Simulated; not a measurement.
A plane-wave DFT run (scalar-relativistic PAW potentials unless the input names others): input and command.

```yaml
crystal:
  lattice:
    - [3.190864303, 0.0, 0.0]
    - [-1.5954321515, 2.7633695464, 0.0]
    - [0.0, 0.0, 6.7569526359]
  atoms:
    - { symbol: Xx, position: [0.0, 0.0, 0.0], spin: 0.47 }
    - { symbol: S, position: [0.6666666667, 0.3333333333, 0.7831653954] }
    - { symbol: S, position: [0.3333333333, 0.6666666667, 0.2168346046] }
basis:
  ecutwfc: 420
kpoints:
  mp_grid: { grid: [18, 18, 8] }
hamiltonian:
  xc: pbe
scf:
  occupations: { method: gaussian, width: 0.1 }
  max_iter: 80
output:
  forces: true
  eigenvalues: true
  stress: true
magnetization:
  spin_polarized: true
```

```bash
dft run input.yaml --threads 1 --pin off --max-ram 2560MiB --backend cpu --events-out ev --progress --plain --runs-dir out
```

Q: Will this input run?

A: The program refuses it, because of an unknown element (crystal.atoms[0].symbol: "V" → "Xx"). With the sound run's settings it is accepted.

Abridged log:
```
Error: YAML parse error: error: line 7 column 17: `Xx` is not an element symbol (H … Og, case-exact)
 --> <input>:7:17
  |
5 |     - [0.0, 0.0, 6.7569526359]
6 |   atoms:
7 |     - { symbol: Xx, position: [0.0, 0.0, 0.0], spin: 0.47 }
  |                 ^ `Xx` is not an element symbol (H … Og, case-exact)
8 |     - { symbol: S, position: [0.6666666667, 0.3333333333, 0.7831653954] }
9 |     - { symbol: S, position: [0.3333333333, 0.6666666667, 0.2168346046] }
  |
```